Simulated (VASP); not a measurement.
MgTe: equation of state with PBE

MgTe:

```xyz
4
Lattice="4.2143 0.0000 0.0000 -2.1071 3.6497 0.0000 0.0000 0.0000 6.8621" Properties=species:S:1:pos:R:3 pbc="T T T"
Te    2.1071    1.2166    5.1466
Te    0.0000    2.4331    1.7155
Mg    0.0000    0.0000    0.0000
Mg    0.0000    0.0000    3.4311
```

The cell comes from a database or a generator and needn't be the stable form of this composition.

```json
{
  "Program": "VASP 6.6.1",
  "Task": "equation of state",
  "Functional": "PBE",
  "Potentials or basis": "VASP PAW PBE potentials, release 64 (Te, Mg)",
  "Cutoff": "520 eV",
  "k mesh": "7 × 7 × 4",
  "Occupations": "fermi-dirac, width 0.05 eV",
  "Spin": "no spin polarisation"
}
```

| Property | Result |
| --- | --- |
| Equilibrium volume | 26.66 Å³/atom |
| Bulk modulus at fixed shape and positions | 47 GPa |
| Pressure derivative of the bulk modulus | 4.2 |

Energy against volume, from the lowest point:
```tsv
volume (Å³/atom)	energy (meV/atom)
24.803	20.85
25.331	10.09
25.859	3.29
26.386	0.04
26.914	0.00
27.442	2.85
27.969	8.30
```

All runs of the series together: 3.4 min on 1 thread of Intel(R) Xeon(R) Platinum 8488C (Sapphire Rapids), with other jobs on the host.

Caveat: the cell was scaled at fixed shape and fractional positions, which overstates the stiffness of a crystal with free parameters, most of all of layers and chains. Spin-orbit coupling is left out, which matters for the levels of Te.
